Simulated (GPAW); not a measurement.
Wanted: an ASE script for a GPAW 26.7.0 run.

| Quantity | Value |
| --- | --- |
| Task | optical spectrum |
| Functional | PBE |
| Potentials or basis | GPAW PAW data sets (gpaw-data 1.2.1) |
| Cutoff | 500 eV |
| Basis | pw |
| k mesh | 8 × 8 × 6 |
| Occupations | fermi-dirac, width 0.05 eV |
| Spin | no spin polarisation |
| Eta | 0.1 eV |
| Response ecut | 50 eV |
| Scissors | 0 eV |
| Kernel | RPA |
| Maxiter | 150 |
| Response k mesh | 21 × 21 × 15 |
| Domega0 | 0.05 eV |
| Omega2 | 10 eV |
| Response bands | 34 |
| Directions | ["x", "z"] |
| Intraband | yes |

NbIr:

```
Ir Nb
1.0
     2.85035    0.00000    0.00000
     0.00000    2.85035    0.00000
     0.00000    0.00000    3.86100
Ir Nb
1 1
Direct
  0.00000 0.00000 0.00000
  0.50000 0.50000 0.50000
```

These files were run (other wordings do the same):

run.py

```python
from ase import Atoms
from ase.dft.bandgap import bandgap
from ase.io import write
from gpaw import GPAW, PW
from gpaw.response.df import DielectricFunction

atoms = Atoms(['Ir', 'Nb'],
              cell=[[2.850347435, 0.0, 0.0],
                    [0.0, 2.850347435, 0.0],
                    [0.0, 0.0, 3.861]],
              scaled_positions=[[0.0, 0.0, 0.0],
                                [0.5, 0.5, 0.5]],
              pbc=True)

calc = GPAW(mode=PW(500),
            xc='PBE',
            kpts={'size': (8, 8, 6), 'gamma': True},
            occupations={'name': 'fermi-dirac', 'width': 0.05},
            nbands=27,
            convergence={'density': 1e-06},
            maxiter=150,
            txt='gpaw.txt')
atoms.calc = calc
energy = atoms.get_potential_energy()
calc.write('gs.gpw')
write('result.traj', atoms)
print(f'Energy: {energy:.6f} eV')
print('Fermi level:', round(calc.get_fermi_level(), 4), 'eV')
print(f'Gap: {bandgap(calc)[0]:.4f} eV, direct: {bandgap(calc, direct=True)[0]:.4f} eV')

dense = calc.fixed_density(kpts={'size': (21, 21, 15), 'gamma': True},
                           nbands=40, convergence={'bands': 34, 'eigenstates': 1e-7},
                           update_fermi_level=True, txt='dense.txt')
dense.write('dense.gpw', mode='all')

df = DielectricFunction('dense.gpw', frequencies={'type': 'nonlinear', 'domega0': 0.05, 'omega2': 10},
                        eta=0.1, ecut=50, nbands=34, rate='eta', txt='df.txt')
for direction in ['x', 'z']:
    df.get_dielectric_function(xc='RPA', direction=direction, filename=f'df_{direction}.csv')
```

Potentials or basis: GPAW PAW data sets (gpaw-data 1.2.1), pw.

Launch:

```console
$ OMP_NUM_THREADS=1 python run.py
```

Results of the run:

The band gap on the k mesh is none (metal or under the smearing width).

Caveat: the intraband term hangs on this k mesh; the long-wavelength limit can be off by several per cent where d states take part; independent-particle spectra lack excitons.

It took 6.4 min on 1 thread of Arm Neoverse V1 (shared host), peak memory 0.72 GiB.
